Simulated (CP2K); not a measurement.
The system is HgS.

```
Hg S
1.0
     4.13778    0.00000    0.00000
     2.06889    3.58342    0.00000
     2.06889    1.19447    3.37848
Hg S
1 1
Direct
  0.00000 0.00000 0.00000
  0.75000 0.75000 0.75000
```

Measurements of this composition are mostly on another form, of space group No. 152.

Base run:

```yaml
Program: CP2K 2026.2
Functional: r2SCAN
Dispersion: D3(BJ)+ATM
Potentials_or_basis: POTENTIAL_UZH Hg GTH-SCAN-q12, S GTH-SCAN-q6; TZVP-MOLOPT-SCAN-GTH basis
Density_cutoff: 9184 eV
k_mesh: 8 × 8 × 8
Occupations: fermi-dirac, width 0.05 eV
Spin: no spin polarisation
```

Its results: band gap on the k mesh none (metal or under the smearing width); pressure 1.3 GPa.

Q: After a change of settings the same cell gave: band gap on the k mesh none (metal or under the smearing width); pressure 2.1 GPa. Which change was it?
A. dispersion from D3(BJ)+ATM to D3(BJ)
B. dispersion from D3(BJ)+ATM to rVV10
C. dispersion from D3(BJ)+ATM to none

A: C.

Dispersion adds attraction, which lowers the pressure at fixed volume and, as a term added to the energy, leaves the levels alone.

Caveats: the basis of atomic orbitals isn't converged, which shifts pressures, moduli and gaps; pairwise dispersion overbinds metals, which lowers pressure and volume (some runs).

Cost: 5 timed runs behind this (inputs of 2 atoms) took 69 to 77 s of wall time each (median 70 s), on one thread of Arm Neoverse V2. Among them: r2SCAN+D3(BJ) single point, 69 s; r2SCAN single point, 70 s; r2SCAN+D4 single point, 70 s. Launch command: `OMP_NUM_THREADS=1 cp2k.psmp -i hgs_scf.inp -o hgs_scf.out`. This isn't a like-for-like benchmark. The hosts were shared, so the times are rough.
